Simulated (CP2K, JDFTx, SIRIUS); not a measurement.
Zr: 3 runs at one level of theory

```xyz
2
Lattice="3.2320 0.0000 0.0000 -1.6160 2.7990 0.0000 0.0000 0.0000 5.1470" Properties=species:S:1:pos:R:3 pbc="T T T"
Zr    1.6160    0.9330    3.8603
Zr    0.0000    1.8660    1.2868
```

Alike in all runs: task single point; functional revPBE; k mesh 9 × 9 × 5; occupations fermi-dirac, width 0.05 eV; no spin polarisation; no spin-orbit coupling. Pressure is positive in compression and, in plane waves, holds the error of the finite cutoff.

| program and potentials | plane-wave cutoff (eV) | notes | pressure (GPa) |
| --- | --- | --- | --- |
| SIRIUS, PseudoDojo 0.4.1 PBE standard (scalar relativistic) | 915 | potentials made for PBE | 2.16 |
| CP2K, POTENTIAL_UZH Zr GTH-PBE-q12; TZVP-MOLOPT-PBE-GTH basis | - | atomic basis; potentials made for PBE | 2.71 |
| JDFTx, PseudoDojo-SR-PBE-0.5-standard with smoothed tails | 898 | potentials made for PBE | 2.14 |

The pressure spans 2.14 (JDFTx, PseudoDojo-SR-PBE-0.5-standard with smoothed tails) to 2.71 GPa (CP2K, POTENTIAL_UZH Zr GTH-PBE-q12; TZVP-MOLOPT-PBE-GTH basis). Rows in atomic bases carry the error of their basis and grid, which can be large.

Differences between rows come from potentials, basis sets and numerical settings, since the functional is the same but for its coding. Runs on potential files found faulty are left out.

All three runs put hexagonal close-packed Zr under compression at this cell, which lies close to the measured one, so revPBE would favour a larger volume. The pressure is small beside the bulk modulus of the metal, and the implied expansion is correspondingly modest. This fits the known character of the functional: its exchange enhancement rises more steeply with the density gradient than that of PBE, which favours inhomogeneous densities and weakens the cohesion supplied by the partly filled 4d band and the more diffuse 5s electrons.

The two plane-wave results, 2.16 and 2.14 GPa, nearly coincide, but their potentials come from the same family, so the agreement tests the codes more than the description of the core. The higher CP2K value may reflect its different potential, its atomic basis or both. The sign of the pressure is common to all rows, whereas its exact size is less settled. A single mean pressure also leaves open how the relaxation would divide between the basal plane and the c axis.

Wall times with 2 atoms in the input: revPBE single point in CP2K, 89 s on one thread of Arm Neoverse V1. The hosts were shared with other jobs, which can slow a run.
